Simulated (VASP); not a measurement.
Set up this calculation in VASP 6.6.1, as the native input.

```yaml
Task: relaxation of cell and atoms
Functional: LDA
Potentials_or_basis: VASP PAW LDA potentials, release 64 (Ta_pv, O, Li_sv)
Cutoff: 600 eV
k_mesh: 5 × 5 × 5
Occupations: fermi-dirac, width 0.05 eV
Spin: no spin polarisation
Further_INCAR_settings: ALGO = Fast; EDIFF = 1e-06; IBRION = 2; EDIFFG = -0.005; NSW = 60; ISIF = 3
```

The structure of LiTaO3 lies in POSCAR:

```
LiTaO3
1.0
    2.5770000000      1.4878316437      4.5943333333
   -2.5770000000      1.4878316437      4.5943333333
    0.0000000000     -2.9756632874      4.5943333333
Ta O Li
2 6 2
Direct
    0.4991000000      0.4991000000      0.4991000000
    0.9991000000      0.9991000000      0.9991000000
    0.1363000000      0.7735700000      0.3807300000
    0.7735700000      0.3807300000      0.1363000000
    0.3807300000      0.1363000000      0.7735700000
    0.8807300000      0.2735700000      0.6363000000
    0.6363000000      0.8807300000      0.2735700000
    0.2735700000      0.6363000000      0.8807300000
    0.2192000000      0.2192000000      0.2192000000
    0.7192000000      0.7192000000      0.7192000000
```

The input as run:

INCAR

```
PREC = Accurate
ENCUT = 600
EDIFF = 1E-6
ISMEAR = -1
SIGMA = 0.05
LREAL = False
LASPH = True
NELM = 100
ALGO = Fast
ISIF = 3
LWAVE = False
LCHARG = False
IBRION = 2
NSW = 60
EDIFFG = -0.005
```

KPOINTS

```
Automatic mesh
0
Gamma
  5 5 5
```

Potentials or basis: VASP PAW LDA potentials, release 64 (Ta_pv, O, Li_sv).

The run is started by

```bash
$ cat potpaw_LDA.64/Ta_pv/POTCAR potpaw_LDA.64/O/POTCAR potpaw_LDA.64/Li_sv/POTCAR > POTCAR
$ mpirun -np 1 vasp_std > vasp.out
```

Results of the run:

| Property | Result |
| --- | --- |
| Relaxed volume | 10.17 Å³/atom |
| Relaxed cell | a = 5.419 Å, b = 5.419 Å, c = 5.419 Å, α = 55.86°, β = 55.86°, γ = 55.86° |
| Space group after relaxing (to 0.05 Å) | R3c (No. 161) |
| Energy gained by relaxing | 7.2 meV/atom |
| Ionic steps | 30 |
| Pressure after relaxing | 0.0 GPa |
| Largest force after relaxing | 0.004 eV/Å |
| Band gap on the k mesh | 3.74 eV, indirect (least direct gap 3.77 eV) |

Caveat: the cutoff is under 1.25 times the usual one of these potentials, so pressure, stress and relaxed cells hold a basis-set (Pulay) error; spin-orbit coupling is left out, which moves the levels of the heavy elements; an odd mesh through Γ misses points on the zone boundary, where band edges often lie.

It took 22 min on 1 thread of Intel(R) Xeon(R) 6975P-C (Granite Rapids), with other jobs on the host, peak memory 0.29 GiB.
